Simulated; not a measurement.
Crystal: Ac.

```
Ac
1.0
     0.00000    2.65550    2.65550
     2.65550    0.00000    2.65550
     2.65550    2.65550    0.00000
Ac
1
Direct
  0.00000 0.00000 0.00000
```

Base run:

```yaml
Program: an electronic-structure code
Functional: PBEsol
Potentials_or_basis: all-electron LAPW, non-relativistic
Cutoff: 114 eV
Density_cutoff: 456 eV
Basis_error_allowed: 0.001 eV/atom
k_mesh: 9 × 9 × 9
Occupations: fermi-dirac, width 0.05 eV
Spin: no spin polarisation
```

Its results: pressure -7.8 GPa.

Question: The run is repeated on the same cell with these changes: potentials or basis from all-electron LAPW, non-relativistic to all-electron LAPW, inner shells corrected to Dirac's equation. What comes out?

Answer: Pressure 3.8 GPa.

Caveats: relativity is left out, which matters for the heavier elements (some runs).

Not every run made on this cell is shown here.

Of two timed runs behind this (PBEsol band structure), the shorter took 2.6 s of wall time and the longer 3.1 s, on 2 threads of AMD EPYC 7R43 (Zen 3). The hosts were shared, so the times are rough. The program was a development build.
